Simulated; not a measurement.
**TiP: the effect of functional**

The system is TiP.

```
Ti P
1.0
     4.23391    0.00000    0.00000
    -2.11696    3.66667    0.00000
     0.00000    0.00000    4.87092
Ti P
2 2
Direct
  0.33333 0.66667 0.25000
  0.66667 0.33333 0.75000
  0.66667 0.33333 0.25000
  0.33333 0.66667 0.75000
```

The cell comes from a database or a generator and needn't be the stable form of this composition.

Alike in all runs:

```yaml
Program: an electronic-structure code
Potentials_or_basis: built-in PAW
k_mesh: 4 × 4 × 3
Occupations: fermi-dirac, width 0.05 eV
Spin: no spin polarisation
```

| functional | cutoff | pressure (GPa) |
| --- | --- | --- |
| LDA | 420 eV (not typed: the program's choice for these potentials) | ? |
| PBEsol | 420 eV (not typed: the program's choice for these potentials) | -3.8 |
| r2SCAN | 500 eV (not typed: the program's choice for these potentials) | -0.9 |
| HSE06 | 420 eV (not typed: the program's choice for these potentials) | -2.9 |
| PBE0 | 420 eV (not typed: the program's choice for these potentials) | -3.3 |
| r2SCAN0 | 500 eV (not typed: the program's choice for these potentials) | -3.7 |

Question: What does the run with functional LDA give?

Answer: Pressure -6.5 GPa.

Caveats: all runs use coarse meshes; the PAW data sets come from PBE, with cores solved anew for the run's functional, which leaves a small shift of forces and pressure; the thresholds are loose for stress (some runs).

Wall times with 4 atoms in the input: PBEsol band structure, 6.4 s; LDA band structure, 9.8 s; r2SCAN band structure, 12 s; PBE0 single point, 51 s; r2SCAN0 single point, 65 s; HSE06 band structure, 6 min. They ran on 2 threads of Intel Xeon at 2.5 GHz (Skylake/Cascade Lake). The times give a sense of scale, and aren't a controlled comparison. The hosts were shared, and the program was a development build.
